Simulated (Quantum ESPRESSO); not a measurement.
**BN (P6_3/mmc): a volume series of phonon spectra**

Aim: how the vibrations of BN shift with volume, and the expansion that follows.

Measurements to reproduce:
- volume expansion coefficient 39.6 1e-6/K near room temperature (given in “Anisotropic thermo-mechanical response of layered hexagonal boron nitride and black phosphorus: application as a simultaneous pressure and temperature sensor”, 2023, arxiv:2307.07533)

Program: Quantum ESPRESSO 7.5. Level of theory: DFT LDA, scalar-relativistic, plane waves, GBRV ultrasoft pseudopotentials. Results are calculated unless marked as measured.

The experiments to compare with:

“Anisotropic thermo-mechanical response of layered hexagonal boron nitride and black phosphorus: application as a simultaneous pressure and temperature sensor” (2023, arxiv:2307.07533) reports for BN, hexagonal layered, AA' stacking, by synchrotron powder XRD, Le Bail (commercial high-purity powder, 300 K): lattice constant a (a at 300 K) 2.5069 ± 0.0002 Å [300 K value from polynomial fit to temperature-dependent data]; lattice constant c (c at 300 K) 6.6706 ± 0.0007 Å [300 K value from linear fit to temperature-dependent data].

The database entry behind the starting cell differs from later determinations by our own check (about 0.3 % short, minor phase), so it need not match the best structure at ambient conditions.

**1. Set-up**

It takes space group P6_3/mmc (No. 194, hexagonal). The conventional cell has a = 2.498 Å, b = 2.498 Å, c = 6.636 Å, α = 90.00°, β = 90.00°, γ = 120.00°. B has 3 N at 1.44 Å nearest. N has 3 B at 1.44 Å nearest. Farther neighbours and most contacts between anions are not listed.

Structure file:

```cif
data_structure
_symmetry_space_group_name_H-M 'P 1'
_symmetry_Int_Tables_number 1
_cell_length_a 2.4982
_cell_length_b 2.4982
_cell_length_c 6.6357
_cell_angle_alpha 90.000
_cell_angle_beta 90.000
_cell_angle_gamma 120.000
_cell_volume 35.87
loop_
_atom_site_label
_atom_site_type_symbol
_atom_site_fract_x
_atom_site_fract_y
_atom_site_fract_z
_atom_site_occupancy
B1 B 0.33333 0.66667 0.25000 1
B2 B 0.66667 0.33333 0.75000 1
N3 N 0.33333 0.66667 0.75000 1
N4 N 0.66667 0.33333 0.25000 1
```

**2. A first coarse run**

Before spending time, one coarse run tells the gap and the pressure of the starting cell.

Contents of probe.in:

```
&control
   calculation = 'scf'
   prefix = 'x'
   outdir = './tmp'
   pseudo_dir = './pseudo'
   tprnfor = .true.
   tstress = .true.
   verbosity = 'high'
/
&system
   ibrav = 0
   nat = 4
   ntyp = 2
   ecutwfc = 45.0
   ecutrho = 270.0
   occupations = 'smearing'
   smearing = 'gaussian'
   degauss = 0.01
/
&electrons
   conv_thr = 1.0d-07
   mixing_beta = 0.7
   electron_maxstep = 100
/
ATOMIC_SPECIES
 B      10.8100  B.upf
 N      14.0070  N.upf
CELL_PARAMETERS angstrom
     2.498240000    0.000000000    0.000000000
    -1.249120000    2.163539305    0.000000000
     0.000000000    0.000000000    6.635700000
ATOMIC_POSITIONS crystal
 B      0.333333333   0.666666667   0.250000000
 B      0.666666667   0.333333333   0.750000000
 N      0.333333333   0.666666667   0.750000000
 N      0.666666667   0.333333333   0.250000000
K_POINTS automatic
 9 9 4 0 0 0
```

Command:

```bash
OMP_NUM_THREADS=1 mpirun -n 8 pw.x -nk 8 -in probe.in > probe.out
```

Log:

```text
Program PWSCF v.7.5

     This program is part of the open-source Quantum ESPRESSO suite
     for quantum simulation of materials; please cite
         "P. Giannozzi et al., J. Phys.:Condens. Matter 21 395502 (2009);
         "P. Giannozzi et al., J. Phys.:Condens. Matter 29 465901 (2017);
         "P. Giannozzi et al., J. Chem. Phys. 152 154105 (2020);
     in publications or presentations arising from this work. More details at

     Message from routine setup:
     using ibrav=0 with symmetry is DISCOURAGED, use correct ibrav instead

     G-vector sticks info
     --------------------
     sticks:   dense  smooth     PW     G-vecs:    dense   smooth      PW
     Sum         421     283     85                18101     9887    1795

     Using Slab Decomposition

     bravais-lattice index     =            0
     lattice parameter (alat)  =       4.7210  a.u.
     unit-cell volume          =     242.0373 (a.u.)^3
     number of atoms/cell      =            4
     number of atomic types    =            2
     number of electrons       =        16.00
     number of Kohn-Sham states=           12
     kinetic-energy cutoff     =      45.0000  Ry
     charge density cutoff     =     270.0000  Ry
     scf convergence threshold =      1.0E-07
     mixing beta               =       0.7000
     number of iterations used =            8  plain     mixing
     Exchange-correlation= SLA  PZ   NOGX NOGC
                           (   1   1   0   0   0   0   0)

     celldm(1)=   4.720989  celldm(2)=   0.000000  celldm(3)=   0.000000
     celldm(4)=   0.000000  celldm(5)=   0.000000  celldm(6)=   0.000000

     crystal axes: (cart. coord. in units of alat)
               a(1) = (   1.000000   0.000000   0.000000 )
               a(2) = (  -0.500000   0.866025   0.000000 )
               a(3) = (   0.000000   0.000000   2.656150 )

     reciprocal axes: (cart. coord. in units 2 pi/alat)
               b(1) = (  1.000000  0.577350 -0.000000 )
               b(2) = (  0.000000  1.154701  0.000000 )
               b(3) = (  0.000000 -0.000000  0.376485 )

     PseudoPot. # 1 for B  read from file:
     ./pseudo/B.upf
     Pseudo is Ultrasoft + core correction, Zval =  3.0
     Using radial grid of  781 points,  4 beta functions with:
                l(1) =   0
                l(2) =   0
                l(3) =   1
                l(4) =   1
     Q(r) pseudized with  8 coefficients,  rinner =    1.100   1.100   1.100

     PseudoPot. # 2 for N  read from file:
     ./pseudo/N.upf
     Pseudo is Ultrasoft + core correction, Zval =  5.0
     Using radial grid of  729 points,  4 beta functions with:
                l(1) =   0
                l(2) =   0
                l(3) =   1
                l(4) =   1
     Q(r) pseudized with  8 coefficients,  rinner =    0.900   0.900   0.900

     atomic species   valence    mass     pseudopotential
     B                 3.00    10.81000     B ( 1.00)
     N                 5.00    14.00700     N ( 1.00)

     24 Sym. Ops., with inversion, found (12 have fractional translation)

                                    s                        frac. trans.

      isym =  1     identity

 cryst.   s( 1) = (     1          0          0      )
                  (     0          1          0      )
                  (     0          0          1      )

 cart.    s( 1) = (  1.0000000  0.0000000  0.0000000 )
                  (  0.0000000  1.0000000  0.0000000 )
                  (  0.0000000  0.0000000  1.0000000 )

      isym =  2     180 deg rotation - cart. axis [0,0,1]

 cryst.   s( 2) = (    -1          0          0      )    f =(  0.0000000 )
                  (     0         -1          0      )       (  0.0000000 )
                  (     0          0          1      )       ( -0.5000000 )

 cart.    s( 2) = ( -1.0000000  0.0000000  0.0000000 )    f =(  0.0000000 )
                  (  0.0000000 -1.0000000  0.0000000 )       (  0.0000000 )
                  (  0.0000000  0.0000000  1.0000000 )       ( -1.3280750 )

      isym =  3     180 deg rotation - cart. axis [0,1,0]

 cryst.   s( 3) = (    -1          0          0      )    f =(  0.0000000 )
                  (     1          1          0      )       (  0.0000000 )
                  (     0          0         -1      )       (  0.5000000 )

 cart.    s( 3) = ( -1.0000000  0.0000000  0.0000000 )    f =(  0.0000000 )
                  (  0.0000000  1.0000000  0.0000000 )       (  0.0000000 )
                  (  0.0000000  0.0000000 -1.0000000 )       (  1.3280750 )

      isym =  4     180 deg rotation - cart. axis [1,0,0]

 cryst.   s( 4) = (     1          0          0      )
                  (    -1         -1          0      )
                  (     0          0         -1      )

 cart.    s( 4) = (  1.0000000  0.0000000  0.0000000 )
                  (  0.0000000 -1.0000000  0.0000000 )
                  (  0.0000000  0.0000000 -1.0000000 )

      isym =  5      60 deg rotation - cryst. axis [0,0,1]

 cryst.   s( 5) = (     1          1          0      )    f =(  0.0000000 )
                  (    -1          0          0      )       (  0.0000000 )
                  (     0          0          1      )       ( -0.5000000 )

 cart.    s( 5) = (  0.5000000 -0.8660254  0.0000000 )    f =(  0.0000000 )
                  (  0.8660254  0.5000000  0.0000000 )       (  0.0000000 )
                  (  0.0000000  0.0000000  1.0000000 )       ( -1.3280750 )

      isym =  6      60 deg rotation - cryst. axis [0,0,-1]

 cryst.   s( 6) = (     0         -1          0      )    f =(  0.0000000 )
                  (     1          1          0      )       ( -0.0000000 )
                  (     0          0          1      )       ( -0.5000000 )

 cart.    s( 6) = (  0.5000000  0.8660254  0.0000000 )    f =(  0.0000000 )
                  ( -0.8660254  0.5000000  0.0000000 )       ( -0.0000000 )
                  (  0.0000000  0.0000000  1.0000000 )       ( -1.3280750 )

      isym =  7     120 deg rotation - cryst. axis [0,0,1]

 cryst.   s( 7) = (     0          1          0      )
                  (    -1         -1          0      )
                  (     0          0          1      )

 cart.    s( 7) = ( -0.5000000 -0.8660254  0.0000000 )
                  (  0.8660254 -0.5000000  0.0000000 )
                  (  0.0000000  0.0000000  1.0000000 )

      isym =  8     120 deg rotation - cryst. axis [0,0,-1]

 cryst.   s( 8) = (    -1         -1          0      )
                  (     1          0          0      )
                  (     0          0          1      )

 cart.    s( 8) = ( -0.5000000  0.8660254  0.0000000 )
[...]
k = 0.1111 0.4491 0.0000 (  1237 PWs)   bands (ev):

[...]
k = 0.1111 0.4491 0.0941 (  1240 PWs)   bands (ev):

[...]
k = 0.1111 0.4491-0.1882 (  1232 PWs)   bands (ev):

[...]
k = 0.1111 0.5774 0.0000 (  1245 PWs)   bands (ev):

[...]
k = 0.1111 0.5774 0.0941 (  1238 PWs)   bands (ev):

[...]
k = 0.1111 0.5774-0.1882 (  1242 PWs)   bands (ev):

[...]
k = 0.2222 0.3849 0.0000 (  1241 PWs)   bands (ev):

[...]
k = 0.2222 0.3849 0.0941 (  1241 PWs)   bands (ev):

[...]
occupation numbers
[...]
k = 0.2222 0.3849-0.1882 (  1238 PWs)   bands (ev):

[...]
occupation numbers
[...]
k = 0.2222 0.5132 0.0000 (  1243 PWs)   bands (ev):

[...]
occupation numbers
[...]
k = 0.2222 0.5132 0.0941 (  1242 PWs)   bands (ev):

[...]
occupation numbers
[...]
k = 0.2222 0.5132-0.1882 (  1244 PWs)   bands (ev):

    -9.5743  -9.5743  -3.6490  -3.6490  -1.5762  -1.5762   3.9313   3.9313
     9.4084   9.4084  16.5429  16.5429

     occupation numbers
     1.0000   1.0000   1.0000   1.0000   1.0000   1.0000   1.0000   1.0000
     0.0000   0.0000   0.0000   0.0000

          k = 0.3333 0.5774 0.0000 (  1251 PWs)   bands (ev):

    -9.2265  -9.2265  -3.5725  -3.4041  -2.5516  -2.5516   4.4117   4.4117
     9.2541   9.2541  14.8900  17.5517

     occupation numbers
     1.0000   1.0000   1.0000   1.0000   1.0000   1.0000   1.0000   1.0000
     0.0000   0.0000   0.0000   0.0000

          k = 0.3333 0.5774 0.0941 (  1248 PWs)   bands (ev):

    -9.2263  -9.2263  -3.5484  -3.4294  -2.5554  -2.5554   4.4550   4.4550
     9.1377   9.1377  15.2132  17.8879

     occupation numbers
     1.0000   1.0000   1.0000   1.0000   1.0000   1.0000   1.0000   1.0000
     0.0000   0.0000   0.0000   0.0000

          k = 0.3333 0.5774-0.1882 (  1260 PWs)   bands (ev):

    -9.2262  -9.2262  -3.4895  -3.4895  -2.5593  -2.5593   4.4996   4.4996
     9.0230   9.0230  16.1228  16.1228

     occupation numbers
     1.0000   1.0000   1.0000   1.0000   1.0000   1.0000   1.0000   1.0000
     0.0000   0.0000   0.0000   0.0000

     the Fermi energy is     6.5980 ev

!    total energy              =     -53.46804599 Ry
     estimated scf accuracy    <          4.8E-09 Ry
     smearing contrib. (-TS)   =      -0.00000000 Ry
     internal energy E=F+TS    =     -53.46804599 Ry

     The total energy is F=E-TS. E is the sum of the following terms:
     one-electron contribution =     -16.24134102 Ry
     hartree contribution      =      16.33684329 Ry
     xc contribution           =     -16.81928210 Ry
     ewald contribution        =     -36.74426616 Ry

     convergence has been achieved in   7 iterations

     Forces acting on atoms (cartesian axes, Ry/au):

     atom    1 type  1   force =    -0.00000000   -0.00000000    0.00000000
     atom    2 type  1   force =     0.00000000    0.00000000   -0.00000000
     atom    3 type  2   force =    -0.00000000    0.00000000    0.00000000
     atom    4 type  2   force =    -0.00000000   -0.00000000    0.00000000
     The non-local contrib.  to forces
     atom    1 type  1   force =    -0.00000000   -0.00000000    0.00000000
     atom    2 type  1   force =     0.00000000    0.00000000    0.00000000
     atom    3 type  2   force =     0.00000000   -0.00000000    0.00000000
     atom    4 type  2   force =     0.00000000    0.00000000    0.00000000
     The ionic contribution  to forces
     atom    1 type  1   force =     0.00000002   -0.00000001   -0.00000000
     atom    2 type  1   force =    -0.00000002    0.00000001    0.00000000
     atom    3 type  2   force =     0.00000002   -0.00000001    0.00000000
     atom    4 type  2   force =    -0.00000002    0.00000001    0.00000000
     The local contribution  to forces
     atom    1 type  1   force =    -0.00000000    0.00000000    0.00000000
     atom    2 type  1   force =     0.00000001   -0.00000000    0.00000000
     atom    3 type  2   force =     0.00000002   -0.00000001   -0.00000001
     atom    4 type  2   force =    -0.00000006    0.00000003   -0.00000001
     The core correction contribution to forces
[...]
The Hubbard contrib.    to forces
     atom    1 type  1   force =     0.00000000    0.00000000    0.00000000
     atom    2 type  1   force =     0.00000000    0.00000000    0.00000000
     atom    3 type  2   force =     0.00000000    0.00000000    0.00000000
     atom    4 type  2   force =     0.00000000    0.00000000    0.00000000
     The SCF correction term to forces
     atom    1 type  1   force =    -0.00000000    0.00000000    0.00000000
     atom    2 type  1   force =     0.00000000   -0.00000000    0.00000000
     atom    3 type  2   force =    -0.00000000    0.00000000    0.00000000
     atom    4 type  2   force =     0.00000000   -0.00000000    0.00000000

     Total force =     0.000000     Total SCF correction =     0.000000

     Computing stress (Cartesian axis) and pressure

          total   stress  (Ry/bohr**3)                   (kbar)     P=      -20.71
  -0.00019066  -0.00000000   0.00000000          -28.05       -0.00        0.00
   0.00000000  -0.00019066   0.00000000            0.00      -28.05        0.00
   0.00000000   0.00000000  -0.00004102            0.00        0.00       -6.03

     kinetic stress (kbar)  11680.79     -0.00      0.00
                               -0.00  11680.79     -0.00
                                0.00     -0.00  12915.37

     local   stress (kbar) -20771.41     -0.00      0.00
                               -0.00 -20771.41      0.00
                                0.00      0.00  18856.12

     nonloc. stress (kbar)   2576.24     -0.00      0.00
                               -0.00   2576.24     -0.00
                                0.00     -0.00   2514.90

     hartree stress (kbar)   7420.05      0.00     -0.00
                                0.00   7420.05      0.00
                               -0.00      0.00  -4910.92

     exc-cor stress (kbar)  -1606.11      0.00      0.00
                                0.00  -1606.11      0.00
                                0.00      0.00  -1606.11

     corecor stress (kbar)  -1380.33     -0.00     -0.00
                               -0.00  -1380.33     -0.00
                               -0.00     -0.00  -1337.57

     ewald   stress (kbar)   2052.72      0.00      0.00
                                0.00   2052.72     -0.00
                                0.00     -0.00 -26437.82

     hubbard stress (kbar)      0.00      0.00      0.00
                                0.00      0.00      0.00
                                0.00      0.00      0.00

     DFT-D   stress (kbar)      0.00      0.00      0.00
[...]
XDM     stress (kbar)      0.00      0.00      0.00
[...]
dft-nl  stress (kbar)      0.00      0.00      0.00
                                0.00      0.00      0.00
                                0.00      0.00      0.00

     TS-vdW  stress (kbar)      0.00      0.00      0.00
                                0.00      0.00      0.00
                                0.00      0.00      0.00

     MDB     stress (kbar)      0.00      0.00      0.00
                                0.00      0.00      0.00
                                0.00      0.00      0.00

     3D-RISM stress (kbar)      0.00      0.00      0.00
                                0.00      0.00      0.00
                                0.00      0.00      0.00

     Writing all to output data dir ./tmp/x.save/ :
     XML data file, charge density, pseudopotentials, collected wavefunctions

   JOB DONE.
```

Elapsed: 2.2 s, on 8 MPI ranks of Arm Neoverse V1, shared host.

Numbers from this step:

```
volume per atom   : 8.967 Å³
pressure          : -2.071 GPa
gap on the k-mesh : 4.225 eV
```

The start is under -2.1 GPa at this level and looks like an insulator or semiconductor on this mesh.

(Continued in part 2 of 9.)

[Logs are printed without paths, hosts, clocks, repeated set-up lines and the standing remarks that a program may print on its own settings, such as how far it seeks lower states.]

[Hosts, paths, dates, database ids (printed as entryN), source tags and the programs' standing remarks are cut or masked in the printed files.]

[A step with changed settings may run another functional than the one named; its input shows which.]

[Of the runs on displaced cells, only some may be shown.]
